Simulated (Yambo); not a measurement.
# RbH in Yambo: convergence with bands in self energy

RbH:

```
CELL_PARAMETERS angstrom
0.00000 3.01850 3.01850
3.01850 0.00000 3.01850
3.01850 3.01850 0.00000
ATOMIC_POSITIONS crystal
Rb 0.00000 0.00000 0.00000
H 0.50000 0.50000 0.50000
```

| Quantity | Value |
| --- | --- |
| Program | Yambo 5.3.0 |
| Task | G0W0 quasiparticle levels |
| Functional | PBEsol |
| Potentials or basis | PseudoDojo 0.4.1 SR PBEsol standard |
| Cutoff | 980 eV |
| Density cutoff | 3918 eV |
| k mesh | 6 × 6 × 6 |
| Occupations | fixed |
| Spin | no spin polarisation |
| k mesh of the self-consistent run | 8 × 8 × 8 |
| Random integration of the Coulomb term | yes |
| Direction of the field or of q to 0 | x + y + z |
| Broadening | 0.1 eV |
| States corrected | Γ and the k points of the band edges |
| Frequency dependence of W | plasmon pole |
| Terminator of the band sum in the self-energy | none |
| Quasiparticle equation | linearised (Newton) |
| Imaginary frequency of the plasmon-pole fit | 27.2114 eV |
| Bands in the response | 155 |
| Bands in the self-energy | 25 |
| Cutoff of the response matrix | 6 Ry |
| Cutoff of exchange and Vxc | 72 Ry |
| Bands corrected (first, last) | [5, 6] |

These are the settings of the first run; the series varies bands in self energy, with any setting tied to it.

```csv
bands in self energy,quasiparticle gap at the points computed (eV)
25,5.094
45,5.172
85,5.205
155,5.205
```

Against the tightest run, the quasiparticle gap at the points computed stays within 0.05 eV from 45 on. The tightest run that finished is the yardstick and may itself not be fully converged.

Caveat, for the tightest run too: this version prints the column dSc/dw multiplied by 27.2.

Time and hardware: 4 timed runs behind this (inputs of 2 atoms) took 19 to 93 s of wall time each, on one thread of Arm Neoverse V1. The hosts were shared, so the times are rough. The ground-state runs before Yambo's aren't counted.
